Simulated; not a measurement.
A run of the program:

File input.yaml:

```yaml
crystal:
  lattice:
    - [-1.774395, 1.774395, 5.186256]
    - [1.774395, -1.774395, 5.186256]
    - [1.774395, 1.774395, -5.186256]
  atoms:
    - { symbol: "Y", position: [0.50376, 0.504685, 0.012187] }
    - { symbol: Ni, position: [0.234349, 0.744383, 0.482089], spin: 1.0 }
    - { symbol: Ni, position: [0.750381, 0.247293, 0.493944], spin: 1.0 }
    - { symbol: C, position: [-0.001584, 0.024814, 0.024245] }
    - { symbol: B, position: [0.847384, 0.858425, 0.005147] }
    - { symbol: B, position: [0.163008, 0.143127, 0.014978] }
hamiltonian:
  xc: pbesol
  pseudopotentials: { kind: paw }
magnetization:
  spin_polarized: true
kpoints:
  mp_grid: { grid: [11, 11, 11] }
scf:
  occupations: { method: fermi_dirac, width: 0.05 }
output:
  forces: true
  stress: true
  eigenvalues: true
  write_density: true
  write_potential: true
  elf: true
  volumetric_format: npy
```

Potentials or basis: built-in PAW.

Command:

```bash
$ dft run input.yaml --threads 2 --pin off --max-ram 5632MiB --backend cpu --events-out ev --progress --plain --runs-dir out
```

Hardware: 2 threads of Intel(R) Xeon(R) 6975P-C (Granite Rapids), on a shared host.

**Question.** How long does it take, and how much memory?

**Answer.** Wall time 2.9 min on 2 threads of Intel(R) Xeon(R) 6975P-C (Granite Rapids) (shared host), peak memory 2.2 GiB. Counts: scf iterations 14, plane waves 1289, k points 666, bands 36.
